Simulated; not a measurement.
Crystal: MnV.

```
CELL_PARAMETERS angstrom
2.90000 0.00000 0.00000
0.00000 2.90000 0.00000
0.00000 0.00000 2.90000
ATOMIC_POSITIONS crystal
Mn 0.00000 0.00000 0.00000
V 0.50000 0.50000 0.50000
```

Base run:

- Program: an electronic-structure code
- Functional: PBE
- Potentials or basis: built-in PAW
- Cutoff: 420 eV (not typed: the program's choice for these potentials)
- k mesh: 8 × 8 × 8
- Occupations: fermi-dirac, width 0.05 eV
- Spin: collinear spin, ferromagnetic start
- Starting moments: [1.0, 0.5] μB
- Fixed moment: 1.5 μB

Its results: pressure 4.0 GPa; site moments Mn +1.73; V -0.27 μB.

Task: The run is repeated on the same cell with these changes: fixed moment from 1.5 μB to 7.5 μB; moments at the start from [1.0, 0.5] to [5.0, 2.5]. What comes out?

Result: Pressure 75.6 GPa; site moments Mn +3.91; V +2.47 μB.

Caveats: the total moment is fixed, so each spin has its own Fermi level; the thresholds are loose for stress; the starting moments weren't kept (some runs); the pressure on the cell as given is tens of GPa (some runs).

Time and hardware: of two timed runs behind this (PBE single point; inputs of 2 atoms), the shorter took 2 s of wall time and the longer 2.2 s, on 2 threads of Arm Neoverse V1. The hosts were shared with other jobs. The program was a development build.
